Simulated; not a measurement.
Structure: a 4-atom cell of TlSbTe₂ (R-3m) from a materials database, at its r2SCAN+rVV10 minimum. Around Tl lie 6 Te at 3.36 Å; around Sb lie 6 Te at 3.09 Å; around Te lie 3 Sb at 3.09 Å and 3 Tl at 3.36 Å.

Space group R-3m:H (No. 166). a = 4.441 Å, b = 4.441 Å, c = 23.344 Å, α = 90.00°, β = 90.00°, γ = 120.00°
```csv
atom,site,symmetry,x,y,z
Tl,3a,-3m,0.0000,0.0000,0.0000
Sb,3b,-3m,0.6667,0.3333,0.8333
Te,6c,3m,0.3333,0.6667,0.9070
```

3 runs of a plane-wave code on this cell differ in the functional (and in the settings that go with it). Levels are in eV from each run's valence top; v1 is the last filled band, c1 the first empty one.

Run A, mean stress +0.9 GPa (compression positive):
```tsv
point	v4	v3	v2	v1	c1	c2
Γ	-2.33	-1.50	-1.50	0.00	0.21	0.81
T	-1.62	-1.62	-1.46	-0.85	1.14	1.14
H₂	-3.85	-2.56	-1.79	-1.38	1.78	1.79
L	-3.12	-2.70	-2.22	-2.06	2.34	2.41
S₀	-3.99	-2.54	-1.94	-0.94	0.99	2.49
F	-3.77	-1.65	-1.54	-0.35	0.48	0.69
```

Run B, mean stress -2.1 GPa (compression positive):
```tsv
point	v4	v3	v2	v1	c1	c2
Γ	-2.06	-1.25	-1.25	0.00	0.02	0.81
T	-1.44	-1.36	-1.36	-0.83	1.13	1.14
H₂	-3.58	-2.34	-1.61	-1.30	1.64	1.66
L	-2.93	-2.51	-2.13	-1.81	2.19	2.34
S₀	-3.74	-2.31	-1.81	-0.80	0.85	2.39
F	-3.47	-1.39	-1.28	-0.34	0.24	0.62
```

Run C, mean stress +0.3 GPa (compression positive):
```tsv
point	v4	v3	v2	v1	c1	c2
Γ	-2.48	-1.61	-1.61	0.00	0.30	1.02
T	-1.72	-1.72	-1.59	-0.87	1.37	1.37
H₂	-4.09	-2.75	-1.89	-1.49	1.99	1.99
L	-3.36	-2.84	-2.41	-2.19	2.60	2.71
S₀	-4.25	-2.72	-2.06	-1.01	1.16	2.76
F	-4.04	-1.78	-1.65	-0.37	0.58	0.84
```

Problem. Match the runs to LDA, r2SCAN, HSE06.

Solution. A is r2SCAN, B is LDA, C is HSE06. In order of the gap: LDA 0.02, r2SCAN 0.21, HSE06 0.30 eV.

No spin polarisation and no zero-point or thermal motion.

Spin-orbit coupling is left out; in compounds of Pb, Bi, Tl or Hg it can lower a gap by up to about 1 eV, split its edges or invert the bands.

The stress of a hybrid is loosely converged in these runs.

Gaps or overlaps of about a tenth of an eV are at the limit of these meshes: between the points read a gap can be smaller or closed.

Cost: 6 timed runs behind this (inputs of 4 atoms) took 5.2 to 67 s of wall time each (median 13 s), on 2 threads of AMD EPYC 7R13 (Zen 3), plus one NVIDIA H100 GPU for one of the runs. For example: LDA single point, 5.2 s on 2 threads; r2SCAN single point, 8.4 s on 2 threads; r2SCAN+rVV10 relaxation, 58 s on 2 threads; HSE06 single point, 67 s on one NVIDIA H100 GPU, with 2 threads. This isn't a like-for-like benchmark. The hosts were shared, so the times are rough. The program was a development build.
